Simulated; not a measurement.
ZrAg: frozen-core PAW against all-electron methods

```
Zr Ag
1.0
     3.46800    0.00000    0.00000
     0.00000    3.46800    0.00000
     0.00000    0.00000    6.60300
Zr Ag
2 2
Cartesian
  0.0000 1.7340 4.2589
  1.7340 0.0000 2.3441
  0.0000 1.7340 0.6933
  1.7340 0.0000 5.9097
```

Atom numbers follow the list: Zr1, Zr2, Ag3, Ag4.

The cell is COD entry 1509569, as deposited and not checked against the literature; nothing was relaxed.

Levels of theory: DFT, PBE, PAW with the program's default frozen-core files, scalar-relativistic; DFT, PBE, all-electron PAW with datasets made for the crystal, scalar-relativistic; DFT, PBE, all-electron LAPW, scalar-relativistic.

For PAW: a Γ-centred 10×10×5 k mesh, Fermi–Dirac smearing of 0.05 eV, cutoff 420 eV, no spin polarisation. The crystal-made all-electron datasets (AE datasets) take a cutoff of 260 eV at this cell. LAPW targets a basis error of 0.5 meV/atom. The runs share mesh, smearing and spin set-up. Plane-wave (PAW) pressures include the program's estimate of the Pulay term.

Stress and pressure are positive in compression.

Levels count from the Fermi level.

| quantity | PAW | AE datasets | LAPW |
| --- | --- | --- | --- |
| pressure (GPa) | 2.58 | 2.58 | 2.57 |
| stress xx (GPa) | 2.45 | 2.45 | 2.45 |
| stress zz (GPa) | 2.83 | 2.83 | 2.83 |
| force on Zr1, z (eV/Å) | -0.110 | -0.109 | -0.108 |
| force on Ag3, z (eV/Å) | 0.458 | 0.457 | 0.457 |
| highest filled level at Γ (eV) | -1.505 | -1.505 | -1.505 |
| lowest empty level at Γ (eV) | 0.812 | 0.812 | 0.812 |
| highest filled level at X (eV) | -1.467 | -1.467 | -1.467 |
| lowest empty level at X (eV) | 0.738 | 0.737 | 0.737 |
| highest filled level at R (eV) | -0.299 | -0.298 | -0.298 |
| lowest empty level at R (eV) | 0.712 | 0.712 | 0.712 |

PAW's pressure differs from the LAPW value by about 0.01 GPa or less.

Run times: 3 timed runs behind this (inputs of 4 atoms) took 29 to 65 s of wall time each, on one thread (processor not recorded). Launch command: `dft run input.yaml --threads 1 --pin off --max-ram 3072MiB --backend cpu --events-out ev --progress --plain --runs-dir out`. The program was a development build.
